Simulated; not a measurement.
**NbRu: the effect of functional**

NbRu:

```
Ru Nb
1.0
     3.01987    0.00000    0.00000
     0.00000    3.01987    0.00000
     0.00000    0.00000    3.40238
Ru Nb
1 1
Direct
  0.50000 0.50000 0.50000
  0.00000 0.00000 0.00000
```

The cell isn't the ideal one: volume scaled by 1.02.

Alike in all runs:

```yaml
Program: an electronic-structure code
Task: single point
Potentials_or_basis: built-in PAW
k_mesh: 9 × 9 × 8
Occupations: fermi-dirac, width 0.05 eV
Spin: no spin polarisation
```

| functional | cutoff | pressure (GPa) |
| --- | --- | --- |
| LDA | 420 eV (not typed: the program's choice for these potentials) | -5.4 |
| PBEsol | 420 eV (not typed: the program's choice for these potentials) | ? |
| r2SCAN | 500 eV (not typed: the program's choice for these potentials) | 4.4 |

**Question.** What does the run with functional PBEsol give?

**Answer.** Pressure -0.6 GPa.

Caveats: the PAW data sets come from PBE, with cores solved anew for the run's functional, which leaves a small shift of forces and pressure.

Wall-clock times with 2 atoms in the input: PBEsol single point, 1.8 s; LDA single point, 2 s; r2SCAN single point, 4.2 s. They ran on 2 threads of Intel Xeon at 2.7 GHz. This isn't a like-for-like benchmark. The hosts were shared with other jobs. The program was a development build.
